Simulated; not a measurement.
## A vibration from a frozen displacement in SiO2

Computed with an electronic-structure code, DFT PBE, scalar-relativistic, plane waves, PAW. Settings: plane waves to 420 eV, k-mesh 6×6×4 (Γ-centred), Gaussian smearing 0.05 eV. No spin polarisation. Energies are free energies at this smearing, counted from the undisturbed cell; pressure is positive in compression.

Reference structure (relaxed at this level):

```
Si O
1.0
     4.34600   -2.50905    0.00010
     4.34600    2.50905    0.00010
     0.00012    0.00000    5.50735
Si O
3 6
Direct
  0.47612 0.00012 0.16667
  0.52368 0.47632 0.50000
  0.99988 0.52388 0.83333
  0.25617 0.58566 0.70582
  0.84177 0.41448 0.62752
  0.58552 0.15823 0.37248
  0.15799 0.25643 0.03921
  0.41434 0.74383 0.29418
  0.74357 0.84201 0.96079
```

Every O atom is moved by x along the Cartesian unit vector (-0.423, 0.733, 0.533); the cell and all other atoms stay fixed. The cell's volume is 120.11 Å³; the moved atoms weigh 95.994 u together and the others 84.255 u.

| x (Å) | ΔE (meV/cell) | total force on the moved atoms along the move (eV/Å) | pressure (GPa) |
| --- | --- | --- | --- |
| -0.5000 | 18056.90 | 97.2774 | 48.7745 |
| -0.3750 | 8642.26 | 56.2751 | 26.0188 |
| -0.2500 | 3377.53 | 29.9323 | 11.0238 |
| -0.1250 | 776.93 | 12.7864 | 2.6894 |
| 0.0000 | 0.00 | 0.0000 | 0.0417 |
| 0.1250 | 776.93 | -12.7857 | 2.6894 |
| 0.2500 | 3377.31 | -29.9290 | 11.0233 |
| 0.3750 | 8641.27 | -56.2655 | 26.0165 |
| 0.4375 | 12709.03 | -74.5725 | 36.3651 |
| 0.5000 | 18053.97 | -97.2546 | 48.7685 |

**Question.** What frequency belongs to this motion?

**Answer.** The force constant is k = −dF/dx = 102.288 eV/Å², from the parabola through x = -0.1250, 0 and 0.1250. In every cell the moved atoms swing against the rest, so the mass is μ = m₁m₂/(m₁ + m₂) = 44.871 u, and ν̃ = 521.5 cm⁻¹ × √(|k|/μ) = 787 cm⁻¹. Steps this long are already anharmonic: the energies of the same points give k = 99.447 eV/Å², so the harmonic k is uncertain by that gap or more. The pattern needn't be a normal mode: ν̃² is then a weighted mean of the squared nonzero frequencies at the zone centre of this cell, taken without macroscopic field, so it lies between the lowest and the highest of them.

**Question.** How far does the harmonic law reach?

**Answer.** At x = -0.500 Å, kx²/2 = 12786.05 meV against the computed 18056.90 meV (+41.2 %): the well stiffens in this direction at large amplitude.

**Question.** The pressure changes with x². What does that say about the frequency under compression?

**Answer.** With E = k(V)x²/2, k ∝ V^(−2γ) and x scaling with the cell as V^(1/3), P − P0 = −∂E/∂V = (2γ − 2/3) ΔE/V. At x = 0.2500 Å, V(P − P0) = 120.11 × 10.98159 / 160.2 eV = 8232.39 meV and ΔE = 3377.31 meV, so γ = 1/3 + V(P − P0)/(2ΔE) = 1.55. This is the Grüneisen parameter of the motion under uniform scaling of the cell: shrinking the cell evenly by 1 % in volume raises the frequency by about 1.55 %.

Cost: 10 runs of about 4.3 core-minutes in all, on Arm Neoverse V2 (shared hosts).

The oxygen sublattice moves rigidly against silicon, so the motion is polar and combines Si-O stretching with bending. The stiffness comes mainly from the strong, partly ionic Si-O bonds: each tetrahedron has some bonds shortened and others lengthened, and the steep repulsion on the short side outweighs the softening on the long side. The near-equality of energies at ±x doesn't imply an inversion centre, which α-quartz lacks. A twofold axis perpendicular to the displacement reverses it and removes the cubic term. The leading anharmonicity is therefore quartic and positive, which also explains why the forces give a larger k than the energies. Both finite-step values probably lie above the true harmonic constant, and 787 cm⁻¹ is then somewhat too high for this pattern.

The Grüneisen parameter of 1.55 reflects forced shortening of the Si-O bonds. Real quartz under pressure contracts largely by tilting nearly rigid tetrahedra and closing the Si-O-Si angles, so its stretching modes should respond more weakly than this value suggests.
